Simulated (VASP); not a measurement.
The system is NaBi.

```
Bi Na
1.0
     3.40520    0.00000    0.00000
     0.00000    3.40520    0.00000
     0.00000    0.00000    4.86714
Bi Na
1 1
Direct
  0.00000 0.00000 0.00000
  0.50000 0.50000 0.50000
```

The cell is a database's computed one.

| Item | Value |
| --- | --- |
| Program | VASP 6.6.1 |
| Task | single point |
| Functional | PBE |
| Potentials or basis | VASP PAW PBE potentials, release 64 (Bi_d, Na_pv) |
| Cutoff | 520 eV |
| k mesh | 8 × 8 × 6 |
| Occupations | fermi-dirac, width 0.05 eV |
| Spin | no spin polarisation |

On this cell: pressure 0.8 GPa; largest force under 0.003 eV/Å; band gap on the k mesh none (metal or under the smearing width).

The same run follows on a disturbed copy (atoms moved at random, drawn with an rms of 0.05 Å):

```
Bi Na
1.0
     3.40520    0.00000    0.00000
     0.00000    3.40520    0.00000
     0.00000    0.00000    4.86714
Bi Na
1 1
Direct
  0.01001 0.00366 0.99654
  0.50623 0.50353 0.50396
```

Problem. What changes?

Solution. The energy (extrapolated to zero smearing) moves by +0.7 meV/atom; pressure 0.8 GPa; largest force 0.073 eV/Å; band gap on the k mesh none (metal or under the smearing width).

Forces on the atoms (eV/Å):
```
Bi  -0.010  0.000  0.072
Na   0.010  0.000 -0.072
```

Stress tensor (GPa, compression positive):
```
 0.96  0.00 -0.01
 0.00  0.95  0.00
-0.01  0.00  0.58
```

Caveats: spin-orbit coupling is left out, which moves the levels of the heavy elements.

Run times: of two timed runs behind this (PBE single point; inputs of 2 atoms), the shorter took 30 s of wall time and the longer 99 s, on one MPI rank of Intel Xeon Platinum 8559C (Emerald Rapids). Launch command: `mpirun -np 1 vasp_std > vasp.out`. The hosts were shared with other jobs, which can slow a run.
